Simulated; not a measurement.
## Run times of several calculations on YbH2

Cell: 12 atoms, space group Pnma, a = 5.871 Å, b = 3.561 Å, c = 6.763 Å, α = 90.00°, β = 90.00°, γ = 90.00°.

All runs are DFT with the program on 1 thread of Arm Neoverse V1 (aarch64; 8 cores open to the job, memory cap 2.5 GiB, no GPU), a shared host.

Question: Rank the runs by wall time, shortest first.
A. single point at relaxed positions, r2SCAN, 500 eV, 6×9×5 k-points, smearing 0.05 eV
B. relaxation of the ions, PBE, 420 eV, 6×9×5 k-points, smearing 0.05 eV
C. single point, PBE, 420 eV, 5×8×4 k-points, smearing 0.02 eV
D. single point, PBE, 420 eV, 6×9×5 k-points, smearing 0.05 eV

Answer: C (39 s, 0.59 GiB), D (57 s, 0.66 GiB), A (2.7 min, 0.94 GiB), B (4.9 min, 0.72 GiB).
